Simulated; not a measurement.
**Two runs on Zr**

Structure from Materials Project entry mp-41 (possibly hypothetical), not relaxed further.

First run: DFT, r2SCAN, all-electron LAPW, scalar-relativistic.

Command: `dft run input.yaml --threads 1 --pin off --max-ram 2048MiB --backend cpu --events-out ev --progress --plain --runs-dir out` The run took 9.9 s on 1 thread of Arm Neoverse V1 (shared host), peak memory 0.32 GiB.

```yaml
crystal:
  lattice:
    - [-1.7908472709, 1.7908472709, 1.7908472709]
    - [1.7908472709, -1.7908472709, 1.7908472709]
    - [1.7908472709, 1.7908472709, -1.7908472709]
  atoms:
    - { symbol: Zr, position: [0.0, 0.0, 0.0] }
kpoints:
  mp_grid: { grid: [13, 13, 13] }
scf:
  occupations: { method: tetrahedron }
hamiltonian:
  xc: r2scan
  pseudopotentials: { kind: all_electron, lapw: { basis_error: 0.00025 } }
output:
  forces: true
  stress: true
  eigenvalues: true
```

Result: converged; pressure -0.18 GPa; no gap on the k mesh; 7 SCF iterations.

The input is then changed:

```diff
@@ -7,7 +7,8 @@
     - { symbol: Zr, position: [0.0, 0.0, 0.0] }
 kpoints:
-  mp_grid: { grid: [13, 13, 13] }
+  mp_grid: { grid: [4, 4, 4] }
 scf:
   occupations: { method: tetrahedron }
+  mixing: { preconditioner: local_kerker }
 hamiltonian:
   xc: r2scan
```

Q: Predict the outcome of the changed run.

A: It converged; energy at zero smearing -80.6 meV/atom from the first run; pressure -1.56 GPa; no gap on the k mesh; 7 SCF iterations.
